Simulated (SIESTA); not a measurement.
A run of SIESTA 5.4.2 is set up as follows.

The input InP.fdf:

```
SystemName                      InP
SystemLabel                     InP
NumberOfSpecies                 2
NumberOfAtoms                   2
%block ChemicalSpeciesLabel
  1  49 In
  2  15 P
%endblock ChemicalSpeciesLabel

LatticeConstant                 1.0 Ang
%block LatticeVectors
     0.0000000000     2.7688340000     2.7688340000
     2.7688340000     0.0000000000     2.7688340000
     2.7688340000     2.7688340000     0.0000000000
%endblock LatticeVectors
AtomicCoordinatesFormat         Fractional
%block AtomicCoordinatesAndAtomicSpecies
    -0.0163310000     0.0035690000     0.0058670000  1  In
     0.5150290000     0.5015870000     0.4877240000  2  P
%endblock AtomicCoordinatesAndAtomicSpecies

%block kgrid.MonkhorstPack
    8   0   0  0.0
    0   8   0  0.0
    0   0   8  0.0
%endblock kgrid.MonkhorstPack
XC.Functional                   GGA
XC.Authors                      PBE
PAO.BasisSize                   DZP
PAO.EnergyShift                 0.002 Ry
Mesh.Cutoff                     500 Ry
OccupationFunction              FD
ElectronicTemperature           0.05 eV
MaxSCFIterations                120
SCF.MustConverge                false
SCF.Mixer.Method                Pulay
SCF.Mixer.Weight                0.25
SCF.Mixer.History               8
SCF.DM.Tolerance                5.0e-05
SCF.H.Tolerance                 1.0e-03 eV
WriteForces                     true
Charge.Mulliken                 end
%block PAO.Basis
  In 4
  n=5 0 2
    7.282 0.000
  n=5 1 2
    9.500 0.000
  n=4 2 1
    4.282
  n=5 2 1
    9.500
%endblock PAO.Basis
```

Potentials or basis: PseudoDojo 0.4 standard (PBE files), DZP (energy shift 0.002 Ry; radii capped at 9.5 bohr).

The run is started by

```bash
$ siesta < InP.fdf > InP.out 2>&1
```

What does it give for the pressure?

1.6 GPa.

Estimate the band gap on the k mesh.

none (metal or under the smearing width).

What does it give for the largest force?

0.220 eV/Å.

Stress tensor (GPa, compression positive):
```
 1.51  0.02  0.04
 0.02  1.25 -0.02
 0.04 -0.02  2.01
```

Caveat: semicore shells carry a single zeta, which can move pressures by several GPa and volumes by a few percent; the basis of atomic orbitals isn't converged, which shifts pressures, moduli and gaps.

Timing: the PBE single point behind this (2 atoms in its input) needed 48 s on one thread of Arm Neoverse V2. The host was shared, so the time is rough.
